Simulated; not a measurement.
AlN: energy above lowest point against volume scale

Free energy against uniform scaling of the volume at fixed shape and fractions; periodic cell, basis, potentials, k mesh and filling as listed. The results are calculated, by an electronic-structure code.

The cell before it is scaled or strained (space group Fm-3m, No. 225):
```
CELL_PARAMETERS angstrom
0.00000 1.96900 1.96900
1.96900 0.00000 1.96900
1.96900 1.96900 0.00000
ATOMIC_POSITIONS crystal
Al 0.00000 0.00000 0.00000
N 0.50000 0.50000 0.50000
```

Settings of every row: functional PBE; dispersion none; potentials all-electron LAPW; k mesh 8x8x8; k shift 0x0x0; occupations fixed; smearing width 0 eV; spin none; SCF threshold exponent -9.

Limits: minimum outside the range.

| row | volume scale | V (Å³/atom) | energy above lowest point (meV/atom) |
| --- | --- | --- | --- |
| 1 | 0.94 | 7.176 | 179.5 |
| 2 | 0.96 | 7.328 | 131 |
| 3 | 0.98 | 7.481 | 90.8 |
| 4 | 1 | 7.634 | 58.2 |
| 5 | 1.02 | 7.786 | ? |
| 6 | 1.04 | 7.939 | 13.4 |
| 7 | 1.06 | 8.092 | 0 |

Question: what energy above lowest point should row 5 give?

Worked fit of energy above lowest point. Take u = (V_r/V)^(2/3) − 1 with V_r = 7.5575 Å³ an atom, which is twice the finite (Eulerian) strain; such expansions in the strain, on which the Birch-Murnaghan equation of state is built, carry the rest volume and the bulk modulus. The shown rows have u = 0.03514, 0.02077, 0.00681, -0.00669, -0.0323, -0.04453. Least squares give energy above lowest point = 73.55 + 2413.5 × u + 17101 × u² meV/atom; a straight line predicts inner rows, each left out in turn, worse (root mean square 11 against 0.057 meV/atom). The rows lie off it by 0.0, -0.1, 0.0, 0.0, 0.0, 0.0. The withheld row has u = -0.01966, so the fit gives 73.55 + 2413.5 × (-0.01966) + 17101 × (-0.01966)² = 32.7 meV/atom.

The calculation gave 32.6 meV/atom. The fit lies 0.1 meV/atom (0.056 % of the column's range) above it, one unit of the last digit.

Cost: 7 timed runs behind this (inputs of 2 atoms) took 6.2 to 6.9 s of wall time each (median 6.3 s), on one thread of Arm Neoverse N1. The hosts were shared with other jobs. The program was a development build.
